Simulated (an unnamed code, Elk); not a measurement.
# Density of states of AgI

```cif
data_structure
_symmetry_space_group_name_H-M 'Fm-3m'
_symmetry_Int_Tables_number 225
_cell_length_a 6.1690
_cell_length_b 6.1690
_cell_length_c 6.1690
_cell_angle_alpha 90.000
_cell_angle_beta 90.000
_cell_angle_gamma 90.000
_cell_volume 234.77
loop_
_atom_site_label
_atom_site_type_symbol
_atom_site_symmetry_multiplicity
_atom_site_Wyckoff_symbol
_atom_site_fract_x
_atom_site_fract_y
_atom_site_fract_z
_atom_site_occupancy
Ag1 Ag 4 a 0.00000 0.00000 0.00000 1
I1 I 4 b 0.50000 0.00000 0.00000 1
```

The runs use the primitive cell with vectors (0.000, 3.084, 3.084), (3.084, 0.000, 3.084), (3.084, 3.084, 0.000) Å, to which the k mesh refers.

The cell is the one relaxed in the Materials Project (mp-22919), not relaxed further here; entries there can be hypothetical.

No spin–orbit coupling, which matters for the heavy atoms here.

All numbers below come from DFT, PBE, all-electron APW+lo, Dirac cores, scalar-relativistic bands in Elk 11.2.3 with local patches.

Settings: a Γ-centred 8×8×8 k mesh, Fermi–Dirac smearing of 0.0136 eV, R·Kmax = 8 on the mean sphere radius, lmax = 10, no spin polarisation; the unnamed code's LAPW agrees with Elk's plain run of this crystal within 0.15 eV in the gap (where the two part, Elk's levels and gaps are left out).

Task: Which of the resolved shells contributes most in the top eV of the valence band?

Result: I p, with 46 % of all states there; Ag d follows with 30 %.

Task: Where is the centre of the filled Ag d states between -15 eV and the top of the filled states?

Result: -2.90 eV from the valence-band top.

Task: Tabulate the density of states.

Result: States per eV and cell, averaged over 0.4 eV, from -4.9 to 5.7 eV, with energies (bin centres) from the valence-band top; empty bins are left out. The partial columns, the largest 5 alone, are parts inside the muffin-tin spheres by angular momentum, or the part between the spheres (interstitial), summed over atoms of an element.
```tsv
E (eV)	total	Ag d	interstitial	I p	Ag s	Ag p
-4.8	0.43	0.08	0.17	0.13	0.04	0.00
-4.4	2.22	0.55	0.81	0.68	0.15	0.02
-4.0	4.51	2.03	1.20	1.11	0.10	0.05
-3.6	5.91	3.49	1.21	1.09	0.02	0.06
-3.2	5.47	4.48	0.61	0.32	0.01	0.02
-2.8	7.97	7.12	0.60	0.17	0.04	0.01
-2.5	3.96	2.77	0.53	0.47	0.13	0.02
-2.1	2.19	1.00	0.46	0.58	0.07	0.04
-1.7	2.02	0.67	0.49	0.75	0.03	0.05
-1.3	2.28	0.65	0.55	0.97	0.03	0.06
-0.9	1.97	0.57	0.45	0.88	0.02	0.04
-0.5	1.76	0.54	0.36	0.81	0.01	0.02
-0.1	0.79	0.25	0.15	0.38	0.00	0.01
0.2	0.02	0.01	0.00	0.01	0.00	0.00
1.0	0.04	0.00	0.02	0.00	0.02	0.00
1.4	0.16	0.00	0.07	0.01	0.06	0.00
1.8	0.29	0.00	0.12	0.03	0.10	0.01
2.2	0.45	0.01	0.18	0.06	0.15	0.02
2.6	0.73	0.02	0.28	0.11	0.23	0.03
2.9	1.11	0.03	0.43	0.19	0.33	0.04
3.3	1.27	0.03	0.54	0.20	0.32	0.07
3.7	0.99	0.02	0.48	0.12	0.19	0.08
4.1	0.15	0.00	0.08	0.01	0.02	0.02
4.5	0.23	0.00	0.12	0.03	0.03	0.03
4.9	0.90	0.01	0.50	0.10	0.08	0.11
5.2	1.25	0.02	0.73	0.12	0.06	0.17
5.6	1.61	0.06	0.99	0.12	0.04	0.20
```

Wall time with 2 atoms in the input: unnamed code, 16 s, on one thread (processor not recorded). Time covers all that its run computed. The unnamed code was a development build.
